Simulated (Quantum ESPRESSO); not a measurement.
**Cu3Sn under changes of volume**

One of the cells (14.652 Å³/atom); the others are scaled copies at fixed shape and fractional positions:

```xyz
4
Lattice="0.0000 3.0830 3.0830 3.0830 0.0000 3.0830 3.0830 3.0830 0.0000" Properties=species:S:1:pos:R:3 pbc="T T T"
Sn    0.0000    0.0000    0.0000
Cu    1.5415    1.5415    1.5415
Cu    4.6245    4.6245    4.6245
Cu    3.0830    3.0830    3.0830
```

The cell comes from a database or a generator and needn't be the stable form of this composition.

| Item | Value |
| --- | --- |
| Program | Quantum ESPRESSO 7.5 |
| Functional | PBE |
| Potentials or basis | SSSP 1.3 efficiency PBE |
| Cutoff | 816 eV |
| Density cutoff | 6531 eV |
| k mesh | 8 × 8 × 8 |
| Occupations | fermi-dirac, width 0.05 eV |
| Spin | no spin polarisation |

```csv
volume (Å³/atom),energy over the lowest point (meV/atom),pressure (GPa)
13.773,21.67,8.1
14.066,9.56,5.1
14.359,2.53,2.5
14.652,0.00,0.2
14.945,1.44,-1.8
15.238,?,?
15.531,14.44,-5.2
```

Task: What does the run at 15.238 Å³/atom give?

Result: Energy over the lowest point 6.39 meV/atom; pressure -3.6 GPa.

Worked out: A Birch-Murnaghan fit of order 3 (a polynomial in V^(-2/3)) to the other rows has its minimum at 14.69 Å³/atom with B0 = V·E''(V) = 107 GPa and B' = 5.2. It gives 6.39 meV/atom at 15.238 Å³/atom, against the run's 6.39, and -dE/dV = -3.6 GPa, against -3.6.

Energies are extrapolated to zero smearing.

Time and hardware: 7 timed runs behind this (PBE single point; inputs of 4 atoms) needed 81 s to 1.9 min of wall time each (median 1.7 min), on one thread of Arm Neoverse V1. Launch command: `OMP_NUM_THREADS=1 pw.x -in pw.in > pw.out`. The hosts were shared with other jobs, which can slow a run.
